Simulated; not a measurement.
**Ta2Si: how settings move the results**

The task here is to estimate one member of a computed series from the others.

Computed with an electronic-structure code (DFT PBE, scalar-relativistic, plane waves, PAW for the base; runs at other levels say so in their headings and inputs, unless a step's input says otherwise).

1 further run of the same task is left out (set aside as unsound or not needed).

### Starting point

It takes space group I4/mcm (No. 140, tetragonal). Conventional cell: a = 6.176 Å, b = 6.176 Å, c = 5.047 Å, α = 90.00°, β = 90.00°, γ = 90.00°. Ta (site symmetry m2m) is surrounded by 4 Si at 2.63 Å and 3 Ta at 2.86 to 2.94 Å. Around Si (site symmetry 422) lie 2 Si at 2.52 Å and 8 Ta at 2.63 Å.

Structure file:

```
CELL_PARAMETERS angstrom
-3.08776 3.08776 2.52364
3.08776 -3.08776 2.52364
3.08776 3.08776 -2.52364
ATOMIC_POSITIONS crystal
Ta 0.66359 0.83641 0.50000
Ta 0.83641 0.33641 0.17281
Ta 0.33641 0.16359 0.50000
Ta 0.16359 0.66359 0.82719
Si 0.25000 0.25000 0.00000
Si 0.75000 0.75000 0.00000
```

The structure comes from the Materials Project (structure only); it is used as listed.

### The base run, which the others are set against

Contents of input.yaml:

```yaml
crystal:
  lattice:
    - [-3.0877629443, 3.0877629443, 2.5236412193]
    - [3.0877629443, -3.0877629443, 2.5236412193]
    - [3.0877629443, 3.0877629443, -2.5236412193]
  atoms:
    - { symbol: Ta, position: [0.66359321, 0.83640679, 0.5] }
    - { symbol: Ta, position: [0.83640679, 0.33640679, 0.17281358] }
    - { symbol: Ta, position: [0.33640679, 0.16359321, 0.5] }
    - { symbol: Ta, position: [0.16359321, 0.66359321, 0.82718642] }
    - { symbol: Si, position: [0.25, 0.25, 0.0] }
    - { symbol: Si, position: [0.75, 0.75, 0.0] }
basis:
  ecutwfc: 420
kpoints:
  mp_grid: { grid: [10, 10, 10] }
hamiltonian:
  xc: pbe
scf:
  occupations: { method: gaussian, width: 0.1 }
output:
  forces: true
  stress: true
  eigenvalues: true
  populations: true
```

Its results, from an earlier run: -6833.9970 eV/atom at zero smearing, pressure 2.79 GPa, largest force 0.073 eV/Å, no gap on the mesh, in 6 SCF cycles and 44 s.

Set-up of the first run:

Contents of input.yaml:

```yaml
crystal:
  lattice:
    - [-3.0877629443, 3.0877629443, 2.5236412193]
    - [3.0877629443, -3.0877629443, 2.5236412193]
    - [3.0877629443, 3.0877629443, -2.5236412193]
  atoms:
    - { symbol: Ta, position: [0.66359321, 0.83640679, 0.5] }
    - { symbol: Ta, position: [0.83640679, 0.33640679, 0.17281358] }
    - { symbol: Ta, position: [0.33640679, 0.16359321, 0.5] }
    - { symbol: Ta, position: [0.16359321, 0.66359321, 0.82718642] }
    - { symbol: Si, position: [0.25, 0.25, 0.0] }
    - { symbol: Si, position: [0.75, 0.75, 0.0] }
basis:
  ecutwfc: 420
kpoints:
  mp_grid: { grid: [10, 10, 10] }
hamiltonian:
  xc: lda
scf:
  occupations: { method: gaussian, width: 0.1 }
output:
  forces: true
  stress: true
  eigenvalues: true
relax:
  adjacent_minimum: "off"
  f_tol: 0.01
  max_steps: 60
  cell: { stress_tol: 0.05 }
```

Launch:

```console
> dft run input.yaml --threads 1 --pin off --max-ram 2560MiB --backend cpu --events-out ev --progress --plain --runs-dir out
```

Among the steps run: Relaxing with functional LDA; Relaxation, functional: PBEsol; Relaxing with functional PBE; Relaxation, functional: r2SCAN.

One table of the session follows, with a row left open; its other results are not shown here.

It belongs to the step «The sweep of the functional of a full relaxation side by side». 

```
functional  a (Å)  c (Å)  volume (Å³/atom)
       LDA  6.093  5.009             15.50
    PBEsol  6.137  5.040             15.82
       PBE  6.193  5.083             16.24
    r2SCAN      ?      ?                 ?
```

**Question.** Estimate the row for r2SCAN.

**Answer.** a (Å): 6.168; c (Å): 5.049; volume (Å³/atom): 16.01. In the column «a (Å)» it lies between PBEsol (6.137) and PBE (6.193).

Wall time of the runs with 6 atoms in the input, where recorded: PBE single point, 44 s; PBEsol cell relaxation, 3.2 min; PBE cell relaxation, 4.1 min; LDA cell relaxation, 5.1 min; r2SCAN cell relaxation, 5.7 min. They ran on one thread of Arm Neoverse N1. This isn't a like-for-like benchmark. The hosts were shared, so the times are rough. The program was a development build.
